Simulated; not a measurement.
**Stress against strain in Ga2Pt**

```yaml
crystal:
  lattice:
    - [0.00000, 2.95550, 2.95550]
    - [2.95550, 0.00000, 2.95550]
    - [2.95550, 2.95550, 0.00000]
  atoms:
    - { symbol: Ga, position: [0.25000, 0.25000, 0.25000] }
    - { symbol: Ga, position: [0.75000, 0.75000, 0.75000] }
    - { symbol: Pt, position: [0.00000, 0.00000, 0.00000] }
```

Atoms are numbered in the order listed.

The cell is COD entry 9009033, as deposited and not checked against the literature; nothing was relaxed.

Spin–orbit coupling is left out, though it moves levels of the heavy atoms by tenths of an eV or more.

All numbers below come from DFT, PBEsol, all-electron LAPW, scalar-relativistic.

Numerical set-up: a Γ-centred 12×12×12 k mesh, Fermi–Dirac smearing of 0.05 eV, basis error target 1 meV/atom, no spin polarisation.

The strain is applied along the Cartesian axes of the cell as listed (the other components stay zero). Fractional coordinates are held (clamped ions).

σ is the change of stress from the unstrained cell, whose pressure is 0.63 GPa (positive in compression); in σ tension is positive, so slopes are stress–strain coefficients at that pressure. In a metal the k mesh adds noise.

Only quantities that a quadratic follows smoothly over the whole series are listed; rougher ones are left out.

| εxx = εyy | σzz (GPa) | σxx (GPa) |
| --- | --- | --- |
| -0.0200 | -5.77 | -6.24 |
| -0.0100 | -2.69 | -2.96 |
| 0.0000 | 0.00 | 0.00 |
| 0.0200 | 4.35 | 5.04 |

Problem. Fit the series and read off the stiffness at zero strain.

Solution. Least-squares fits y = p0 + p1 x + p2 x² to the rows give σzz (GPa): p1 = 253, p2 = -1800; σxx (GPa): p1 = 282, p2 = -1500. So 2 C12 = 253 GPa and C11 + C12 = 282 GPa.

Problem. One run, at εxx = εyy = 0.0100, is withheld. Predict its row.

Solution. The fits give 2.36, 2.67; the run gave 2.34, 2.67.

Time and hardware: 5 timed runs behind this (inputs of 3 atoms) took 2.4 to 3.1 min of wall time each (median 2.5 min), on one thread of Arm Neoverse V1. Launch command: `dft run input.yaml --threads 1 --pin off --max-ram 4096MiB --backend cpu --events-out ev --progress --plain --runs-dir out`. The hosts were shared with other jobs. The program was a development build.
